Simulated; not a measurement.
## Ti3Nb: equation of state with PBEsol

Crystal: Ti3Nb.

```
Nb Ti
1.0
     9.04699    0.00000    0.00000
     0.00000    1.60600    2.41040
     0.00000   -1.60600    2.41040
Nb Ti
1 3
Cartesian
  4.5235 0.0000 1.1312
  6.7993 0.0000 3.8149
  2.2477 0.0000 3.8149
  0.0000 0.0000 0.8806
```

The cell comes from a database or a generator and needn't be the stable form of this composition.

- Program: an electronic-structure code
- Task: equation of state
- Functional: PBEsol
- Potentials or basis: all-electron LAPW, scalar-relativistic
- Basis error allowed: 0.001 eV/atom
- k mesh: 3 × 10 × 10
- Occupations: fermi-dirac, width 0.05 eV
- Spin: no spin polarisation

* Equilibrium volume: 16.85 Å³/atom
* Bulk modulus at fixed shape and positions: 132 GPa
* Pressure derivative of the bulk modulus: 3.5

Energy against volume, from the lowest point:
```tsv
volume (Å³/atom)	energy (meV/atom)
16.460	3.86
16.810	0.00
17.161	2.19
17.511	9.90
17.861	22.63
18.211	39.95
18.562	61.42
```

All runs of the series together: 4.1 min on 2 threads of Intel(R) Xeon(R) Platinum 8488C (Sapphire Rapids) (shared host).

Caveat: the cell was scaled at fixed shape and fractional positions, which overstates the stiffness of a crystal with free parameters, most of all of layers and chains.
